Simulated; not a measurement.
The system is MnIr.

```
Ir Mn
1.0
     2.72590    0.00000    0.00000
     0.00000    2.72590    0.00000
     0.00000    0.00000    3.64300
Ir Mn
1 1
Direct
  0.00000 0.00000 0.00000
  0.50000 0.50000 0.50000
```

Program: an electronic-structure code. Alike in all runs: task single point; level PBE; potentials or basis built-in PAW; cell as given; cutoff (eV) 420; smearing fermi-dirac 0.05 eV.

Order these runs on this cell by their pressure, lowest first.
A. spin collinear, ferromagnetic start; fixed moment (μB) 4.6; k mesh 8 × 8 × 6
B. spin collinear, ferromagnetic start; k mesh 10 × 10 × 7
C. spin collinear, ferromagnetic start; fixed moment (μB) 2.3; k mesh 8 × 8 × 6
D. spin collinear, ferromagnetic start; fixed moment (μB) 3.4; k mesh 8 × 8 × 6
E. spin off; k mesh 10 × 10 × 7

E (-17.1 GPa), B (-10.3 GPa), C (-3.5 GPa), D (7.2 GPa), A (19.4 GPa).

Caveats: the total moment is fixed, so each spin has its own Fermi level (some runs); the thresholds are loose for stress (some runs); the starting moments weren't kept (some runs).

Cost: 5 timed runs behind this (PBE single point; inputs of 2 atoms) took 1.1 to 4.3 s of wall time each (median 2.6 s), on 2 threads of Arm Neoverse V2. The hosts were shared, so the times are rough. The program was a development build.
